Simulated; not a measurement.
Wanted: the native input for a run.

```
Task                : phonons
Functional          : PBEsol
Potentials or basis : built-in PAW
Cutoff              : 420 eV (not typed: the program's choice for these potentials)
k mesh              : 6 × 6 × 6
Occupations         : fermi-dirac, width 0.05 eV
Spin                : no spin polarisation
```

NbRu3:

```xyz
4
Lattice="3.8851 0.0000 0.0000 0.0000 3.8851 0.0000 0.0000 0.0000 3.8851" Properties=species:S:1:pos:R:3 pbc="T T T"
Ru    1.9426    0.0000    1.9426
Ru    1.9426    1.9426    0.0000
Ru    0.0000    1.9426    1.9426
Nb    0.0000    0.0000    0.0000
```

The cell comes from a database or a generator and needn't be the stable form of this composition.

One way to write it, as run:

input.yaml

```yaml
crystal:
  lattice:
    - [3.88511099, 0.0, 0.0]
    - [0.0, 3.88511099, 0.0]
    - [0.0, 0.0, 3.88511099]
  atoms:
    - { symbol: Ru, position: [0.5, 0.0, 0.5] }
    - { symbol: Ru, position: [0.5, 0.5, 0.0] }
    - { symbol: Ru, position: [0.0, 0.5, 0.5] }
    - { symbol: Nb, position: [0.0, 0.0, 0.0] }
hamiltonian:
  xc: pbesol
  pseudopotentials: { kind: paw }
kpoints:
  mp_grid: { grid: [6, 6, 6] }
scf:
  occupations: { method: fermi_dirac, width: 0.05 }
phonons:
  method: dfpt
```

Potentials or basis: built-in PAW.

Command:

```bash
$ dft run input.yaml --threads 2 --pin off --max-ram 5632MiB --backend cpu --events-out ev --progress --plain --runs-dir out
```

Results of the run:

- Band gap on the k mesh: none (metal or under the smearing width)
- Highest phonon frequency at Γ: 178 cm⁻¹

It took 52 s on 2 threads of Arm Neoverse N1, with other jobs on the host, peak memory 0.7 GiB.
